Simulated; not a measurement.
# BaFeO3: what a guessed cell relaxes into, part 2 of 2

Aim: relax a trial structure of BaFeO3 and see where it ends.

DFT PBE, scalar-relativistic, plane waves, PAW. The steps go on from the part before.

## (4) Final relaxation

The end of the coarse run is made exact in the group found at a tolerance of 0.06 Å and reduced to its primitive cell.

File input.yaml:

```yaml
crystal:
  lattice:
    - [3.9457214688, 0.0, 0.0]
    - [0.0, 3.9457214688, 0.0]
    - [0.0, 0.0, 3.9457214688]
  atoms:
    - { symbol: Ba, position: [0.0, 0.0, 0.0] }
    - { symbol: Fe, position: [0.5, 0.5, 0.5], spin: 3.01 }
    - { symbol: O, position: [0.0, 0.5, 0.5], spin: 0.15 }
    - { symbol: O, position: [0.5, 0.0, 0.5], spin: 0.15 }
    - { symbol: O, position: [0.5, 0.5, 0.0], spin: 0.15 }
basis:
  ecutwfc: 420
kpoints:
  mp_grid: { grid: [10, 10, 10] }
hamiltonian:
  xc: pbe
scf:
  occupations: { method: gaussian, width: 0.1 }
output:
  forces: true
  stress: true
  eigenvalues: true
  populations: true
  write_density: true
  write_potential: true
  elf: true
  volumetric_format: npy
magnetization:
  spin_polarized: true
relax:
  adjacent_minimum: "off"
  f_tol: 0.01
  max_steps: 80
  cell: { stress_tol: 0.05 }
```

Command:

```
> dft run input.yaml --threads 1 --pin off --max-ram 2560MiB --backend cpu --events-out ev --progress --plain --runs-dir out
```

Standard output, shortened:

```text
Warning: RAYON_NUM_THREADS=1 ignored (pool sized by the plan → 1); use --threads N
[...]
Pseudopotentials: kind: paw
Pseudopotential: Ba, paw, valence charge 10, recommended cutoff 420 eV (normal), Ba.paw
Pseudopotential: Fe, paw, valence charge 16, recommended cutoff 420 eV (normal), Fe.paw
Pseudopotential: O, paw, valence charge 6, recommended cutoff 420 eV (normal), O.paw
Functional definition: PBE
[...]
Crystal: 5 atoms, lattice volume = 61.430 Å³
Basis set: ecut = 420 eV, 1213 PW (Γ), exchange–correlation on 54×54×54 points (8 copies of the dense FFT grid, shifted against one another)
Bands: 29, of which v1, the nominal top of the filled ones, is band 22 counted from 1 (21 counted from 0)
Symmetry: 48 space group operations
Space group: Pm-3m (ITA 221), of the structure as read, at distance tolerance 3.9e-5 Å
[...]
  cell:  # Å, volume = 61.4672 Å³
    - [3.9465209273367132, 0.0, 0.0]
    - [-1.6049416203226965e-35, 3.9465209273367132, -1.0030885127016853e-36]
    - [-1.6049416203226965e-35, -1.0030885127016853e-36, 3.9465209273367132]
  atoms:
    - { symbol: Ba, position: [2.669329162397996e-37, 1.0327761640230341e-38, 3.1777728123785665e-38] }
    - { symbol: Fe, position: [0.49999999999999994, 0.49999999999999994, 0.49999999999999994] }
    - { symbol: O, position: [-1.7795527749319956e-37, 0.49999999999999994, 0.49999999999999994] }
    - { symbol: O, position: [0.49999999999999994, -2.1449966483555319e-38, 0.49999999999999994] }
    - { symbol: O, position: [0.49999999999999994, 0.49999999999999994, -7.944432030946406e-39] }
--- Löwdin populations: 5 sites ---
  site symbol       q [e]    m [muB]
     0     Ba      8.2429     0.0152
     1     Fe     14.7191     2.8193
     2      O      6.8821     0.2257
     3      O      6.8821     0.2257
     4      O      6.8821     0.2257
  spilling = 0.008902 (of n_electrons = 44.000000)
```

Wall time 43 s (1 thread of Intel Xeon 6975P-C (Granite Rapids), shared host); peak memory 0.5 GiB.

Step by step:

| step | E - E(step 1) (eV/cell) | largest force component (eV/Å) | pressure (GPa) | volume (Å³) |
| --- | --- | --- | --- | --- |
| 1 | 0.0000 | 0.0000 | 0.11 | 61.43 |
| 2 | 0.0001 | 0.0000 | 0.02 | 61.47 |
| 3 | 0.0000 | 0.0000 | 0.03 | 61.47 |

Step 1 is the start. Step 3 repeats the geometry before it on a plane-wave basis chosen anew for that cell, so its energy need not be comparable with the rows above.

|  | before | after | change |
| --- | --- | --- | --- |
| a (Å) | 3.946 | 3.947 | 0.0 % |
| b (Å) | 3.946 | 3.947 | 0.0 % |
| c (Å) | 3.946 | 3.947 | 0.0 % |
| volume (Å³/atom) | 12.29 | 12.29 | +0.1 % |
| shortest distance (Å) | 1.973 | 1.973 | 0.0 % |
| space group (0.01 Å) | Pm-3m | Pm-3m | same |

Forces and stress were held to the start's 48 operations: a distortion of lower symmetry was not tested.

By site:

| atom | moment in the atom's sphere (μB) | Löwdin electrons |
| --- | --- | --- |
| Ba1 | 0.02 | 8.24 |
| Fe2 | 2.75 | 14.72 |
| O3 | 0.16 | 6.88 |
| O4 | 0.16 | 6.88 |
| O5 | 0.16 | 6.88 |

The Löwdin counts miss 0.39 of the 44 electrons, which the atomic orbitals do not span, so they are no charges.

Density in a lattice plane of the grid's cell (edges 3.95 and 3.95 Å, at 0.500 of the third edge), which holds Fe and O.

Values in e/Å³, 12 rows by 12 columns:
```
 0.05  0.06  0.09  0.26  1.06  3.35  4.92  3.35  1.06  0.26  0.09  0.06
 0.10  0.09  0.10  0.17  0.48  1.12  1.62  1.12  0.48  0.17  0.10  0.09
 0.32  0.26  0.17  0.16  0.27  0.49  0.63  0.49  0.27  0.16  0.17  0.26
 1.60  1.06  0.48  0.27  0.52  1.82  3.06  1.82  0.52  0.27  0.48  1.06
 5.45  3.35  1.12  0.49  1.82  9.26 17.49  9.26  1.82  0.49  1.12  3.35
 7.64  4.92  1.62  0.63  3.06 17.49 35.47 17.49  3.06  0.63  1.62  4.92
 5.45  3.35  1.12  0.49  1.82  9.26 17.49  9.26  1.82  0.49  1.12  3.35
 1.60  1.06  0.48  0.27  0.52  1.82  3.06  1.82  0.52  0.27  0.48  1.06
 0.32  0.26  0.17  0.16  0.27  0.49  0.63  0.49  0.27  0.16  0.17  0.26
 0.10  0.09  0.10  0.17  0.48  1.12  1.62  1.12  0.48  0.17  0.10  0.09
 0.05  0.06  0.09  0.26  1.06  3.35  4.92  3.35  1.06  0.26  0.09  0.06
 0.04  0.05  0.10  0.32  1.60  5.45  7.64  5.45  1.60  0.32  0.10  0.05
```
Columns run along the first of these edges and rows up along the second, over one cell in 12 and 12 even steps from the bottom left corner. Atoms in the plane (fractional): Fe at (0.50, 0.50), O at (1.00, 0.50), O at (0.50, 1.00).

ELF in the same plane.

Values, 12 rows by 12 columns:
```
0.02 0.03 0.09 0.47 0.78 0.76 0.58 0.76 0.78 0.47 0.09 0.03
0.14 0.09 0.06 0.19 0.53 0.70 0.72 0.70 0.53 0.19 0.06 0.09
0.62 0.47 0.19 0.09 0.14 0.19 0.21 0.19 0.14 0.09 0.19 0.47
0.83 0.78 0.53 0.14 0.14 0.27 0.33 0.27 0.14 0.14 0.53 0.78
0.66 0.76 0.70 0.19 0.27 0.60 0.73 0.60 0.27 0.19 0.70 0.76
0.22 0.58 0.72 0.21 0.33 0.73 0.89 0.73 0.33 0.21 0.72 0.58
0.66 0.76 0.70 0.19 0.27 0.60 0.73 0.60 0.27 0.19 0.70 0.76
0.83 0.78 0.53 0.14 0.14 0.27 0.33 0.27 0.14 0.14 0.53 0.78
0.62 0.47 0.19 0.09 0.14 0.19 0.21 0.19 0.14 0.09 0.19 0.47
0.14 0.09 0.06 0.19 0.53 0.70 0.72 0.70 0.53 0.19 0.06 0.09
0.02 0.03 0.09 0.47 0.78 0.76 0.58 0.76 0.78 0.47 0.09 0.03
0.01 0.02 0.14 0.62 0.83 0.66 0.22 0.66 0.83 0.62 0.14 0.02
```
Columns run along the first of these edges and rows up along the second, over one cell in 12 and 12 even steps from the bottom left corner. Atoms in the plane (fractional): Fe at (0.50, 0.50), O at (1.00, 0.50), O at (0.50, 1.00).

Both are smooth fields of the valence electrons: close to the nuclei they are not physical.

Spin density (up less down) in a lattice plane of the grid's cell (edges 3.95 and 3.95 Å, at 0.500 of the third edge), which holds Fe and O.

Ten even steps from ' ' (-0.11 e/Å³) to '@' (7.96 e/Å³):
```
                                                
                                                
                                                
                                                
                                                
                                                
                                                
                  ....::--::....                
                  ..--++##++--..                
                  ::==##@@##==::                
                  ..--++##++--..                
                  ....::--::....                
                                                
                                                
                                                
                                                
                                                
                                                
                                                
                                                
```
Columns run along the first of these edges and rows up along the second, over one cell in 24 and 20 even steps from the bottom left corner. Atoms in the plane (fractional): Fe at (0.50, 0.50), O at (1.00, 0.50), O at (0.50, 1.00).

Outside the cores ELF peaks at 0.85 beside O, off the lines to its neighbours, 0.6 Å from O.

## (5) Results

What follows sums up all 2 parts. Changes of volume or cell count from the first structure of part 1.

```
                                                              quantity                                                                      value
                                symmetry at the end (tolerance 0.05 Å)                                                space group Pm-3m (No. 221)
                                                     conventional cell  a = 3.947 Å, b = 3.947 Å, c = 3.947 Å, α = 90.00°, β = 90.00°, γ = 90.00°
                                                                volume                                                              12.29 Å³/atom
energy over the elements (uncorrected; H, N, O, F and Cl as molecules)                                                              -1.91 eV/atom
                                                       gap on the mesh                                                               none (metal)
                                                          total moment                                                               3.53 μB/cell
```

What this shows: The space group Pm-3m (No. 221) is kept, and the volume per atom shrinks by 10.0 % from the first guess. It lies below the elements, which doesn't yet make it stable: competing phases were not computed in this session. No finished test with a distortion of lower symmetry is shown, so the end may be a saddle point. With one magnetic atom in the cell only ferromagnetic order fits, and no U was applied, so an antiferromagnetic state was not tested. Without a U such compounds often come out metallic though many are antiferromagnetic insulators. Other magnetic orders were not searched. A measured lattice constant a of BaFeO3 is 3.97 Å (powder; quoted in “X-ray spectroscopic study of BaFeO3 thin films; an Fe ^4+ ferromagnetic insulator”, 2014, arxiv:1409.5538); the calculated 3.947 Å misses it by -0.6 %. That is the cell relaxed with PBE. The calculation is for a static lattice.
